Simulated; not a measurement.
**Structure optimisation: scandium, hcp**

Method: DFT, PBEsol, plane waves (420 eV) with PAW, scalar-relativistic. (PAW data from PBE, frozen cores regenerated.)

k-point mesh 11×11×6, Fermi-Dirac smearing 0.1 eV, no spin polarisation. Cell and atoms relax.

Starting structure:

```yaml
crystal:
  lattice:
    - [3.3090008396, 0.0, 0.0]
    - [-1.6545004198, 2.8656787882, 0.0]
    - [0.0, 0.0, 5.2733]
  atoms:
    - { symbol: Sc, position: [0.3333333333, 0.6666666667, 0.25] }
    - { symbol: Sc, position: [0.6666666667, 0.3333333333, 0.75] }
hamiltonian:
  xc: pbesol
  pseudopotentials:
    kind: paw
    paw:
      Sc: "pseudopotentials/Sc.paw"
basis:
  ecutwfc: 420
  fft_grid_basis: typed
kpoints:
  mp_grid: { grid: [11, 11, 6], shift: [0, 0, 0] }
magnetization:
  spin_polarized: false
scf:
  occupations: { method: fermi_dirac, width: 0.1 }
relax:
  max_steps: 60
  f_tol: 0.01
  cell: {}
```

Q: What cell does the relaxation end in?

A: P6_3/mmc with a = 3.275 Å, c = 5.105 Å (c/a = 1.559); 23.72 Å³ per atom against 25.00 at the start (-5.1 %).

Q: How much energy does the relaxation gain?

A: 12.9 meV per atom.

Timing: the PBEsol relaxation behind this (2 atoms in its input) took 19 s (wall time) on one thread (processor not recorded). The program was a development build.
